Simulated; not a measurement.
## AgAu: the effect of functional

Crystal: AgAu.

```
Au Ag
1.0
     2.99273    0.00000    0.00000
    -1.49637    2.59178    0.00000
     0.00000    0.00000    4.78902
Au Ag
1 1
Direct
  0.66667 0.33333 0.00000
  0.00000 0.00000 0.50000
```

The cell comes from a database or a generator and needn't be the stable form of this composition.

The cell isn't the ideal one: volume scaled by 1.06.

Alike in all runs:

| Property | Result |
| --- | --- |
| Program | unnamed code |
| Task | single point |
| Potentials or basis | all-electron LAPW, scalar-relativistic |
| Cutoff | 232 eV (chosen from the basis error) |
| Basis error allowed | 0.001 eV/atom |
| k mesh | 10 × 10 × 6 |
| Occupations | fermi-dirac, width 0.05 eV |
| Spin | no spin polarisation |

One run gave: pressure -6.4 GPa. Which functional did it use?
A. LDA
B. r2SCAN
C. PBEsol

B.

```csv
functional,pressure (GPa)
LDA,-14.5
PBEsol,-10.4
r2SCAN,-6.4
```

Wall times with 2 atoms in the input: LDA single point, 36 s; PBEsol single point, 43 s; r2SCAN single point, 47 s. They ran on one thread of Intel Xeon at 2.7 GHz. Each time covers all that its run computed. The hosts were shared, so the times are rough. The program was a development build.
